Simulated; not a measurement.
MnPt:

```
Pt Mn
1.0
     2.83000    0.00000    0.00000
     0.00000    2.83000    0.00000
     0.00000    0.00000    3.66000
Pt Mn
1 1
Direct
  0.50000 0.50000 0.50000
  0.00000 0.00000 0.00000
```

Base run:

```yaml
Program: an electronic-structure code
Functional: PBE
Potentials_or_basis: all-electron LAPW, scalar-relativistic
Cutoff: 266 eV (chosen from the basis error)
Basis_error_allowed: 0.001 eV/atom
k_mesh: 9 × 9 × 7
Occupations: gaussian, width 0.021 eV
Spin: collinear spin, ferromagnetic start
Starting_moments: "[0.0, 4.0] μB"
```

Its results: pressure 4.4 GPa; net moment 4.16 μB per cell; site moments Pt +0.35; Mn +3.78 μB.

**Question.** The run is repeated on the same cell with these changes: functional from PBE to LDA; occupations from gaussian, width 0.021 eV to fermi-dirac, width 0.05 eV. What comes out?

**Answer.** Pressure -11.4 GPa; net moment 4.00 μB per cell; site moments Pt +0.34; Mn +3.62 μB.

Wall-clock times with 2 atoms in the input: PBE single point, 32 s; LDA band structure, 38 s. They ran on 2 threads of Arm Neoverse V1. Each time covers all that its run computed. The hosts were shared, so the times are rough. The program was a development build.
